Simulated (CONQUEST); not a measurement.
## InP in CONQUEST: convergence with k mesh

Input of the first run (k mesh 1 × 1 × 1); the others differ in this setting and in those tied to it:

Conquest_input

```
IO.Title InP
IO.Coordinates coords.dat
IO.FractionalAtomicCoords T
IO.Iprint 2
IO.Iprint_init 1
General.NumberOfSpecies 2
General.PseudopotentialType hamann
AtomMove.TypeOfRun static
AtomMove.FullStress T
Grid.GridCutoff 120
DM.SolutionMethod diagon
Diag.MPMesh T
Diag.GammaCentred T
Diag.MPMeshX 1
Diag.MPMeshY 1
Diag.MPMeshZ 1
Diag.kT 0.00183747
minE.SCTolerance 1e-6
SC.MaxIters 100
IO.AtomChargeOutput T
%block ChemicalSpeciesLabel
1 114.820 In
2 30.970 P
%endblock
```

The input coords.dat:

```
    7.8765875913     0.0000000000     0.0000000000
    0.0000000000    12.9257079275     0.0000000000
    0.0000000000     0.0000000000    13.6426498992
8
  0.0549315000   0.0155240000   0.6693555000 1 T T T
  0.5549315000   0.0155240000   0.1693555000 1 T T T
  0.0309800000   0.4848050000   0.3480950000 1 T T T
  0.5309800000   0.4848050000   0.8480950000 1 T T T
  0.0075475000   0.3907460000   0.6630375000 2 T T T
  0.5075475000   0.3907460000   0.1630375000 2 T T T
  0.4907460000   0.8530230000   0.8345680000 2 T T T
  0.9907460000   0.8530230000   0.3345680000 2 T T T
```

Potentials or basis: PseudoDojo NC PBE, SZP, grid cutoff 120 Ha.

Command:

```bash
$ OMP_NUM_THREADS=1 Conquest
```

The cell isn't the ideal one: atoms moved at random.

The cell comes from a database or a generator and needn't be the stable form of this composition.

Hardware: 1 thread of Intel(R) Xeon(R) Platinum 8259CL CPU @ 2.50GHz (Skylake/Cascade Lake), with other jobs on the host.

```csv
k mesh,"energy less the tightest run, at zero smearing (meV/atom)",pressure (GPa),largest force (eV/Å),gap on the mesh (eV),SCF cycles,CPU time (s),peak memory (GiB)
1 × 1 × 1,1520.62,13.91,2.619,0.205,12,64,1.1
2 × 1 × 1,126.66,5.94,2.081,0.243,10,60,1.1
2 × 2 × 2,162.42,6.88,2.248,0.162,7,56,1.1
3 × 2 × 2,35.85,6.07,2.305,0.168,8,60,1.1
4 × 3 × 2,15.00,5.98,2.326,0.157,8,65,1.1
5 × 3 × 3,5.33,5.96,2.339,0.153,8,67,1.1
6 × 4 × 3,1.82,5.94,2.338,0.152,8,81,1.1
7 × 4 × 4,0.55,5.94,2.340,0.151,8,97,1.1
8 × 5 × 5,0.17,5.94,2.340,0.150,8,110,1.1
9 × 6 × 6,0.00,5.94,2.340,0.149,8,160,1.1
```

Against the tightest run, the energy stays within 1 meV/atom from 7 × 4 × 4 on; the pressure stays within 0.1 GPa from 4 × 3 × 2 on; the largest force stays within 0.005 eV/Å from 5 × 3 × 3 on; the gap on the mesh stays within 0.01 eV from 4 × 3 × 2 on. Meshes of other sizes hit other points, so gaps and Fermi surfaces needn't settle smoothly. The tightest run that finished is the yardstick and may itself not be fully converged.

Caveat, for the tightest run too: the atomic basis is small; spin-orbit coupling is left out, which moves the levels of the heavy elements; an odd mesh through Γ misses points on the zone boundary, where band edges often lie; the basis of atomic orbitals isn't converged, which shifts pressures, moduli and gaps.
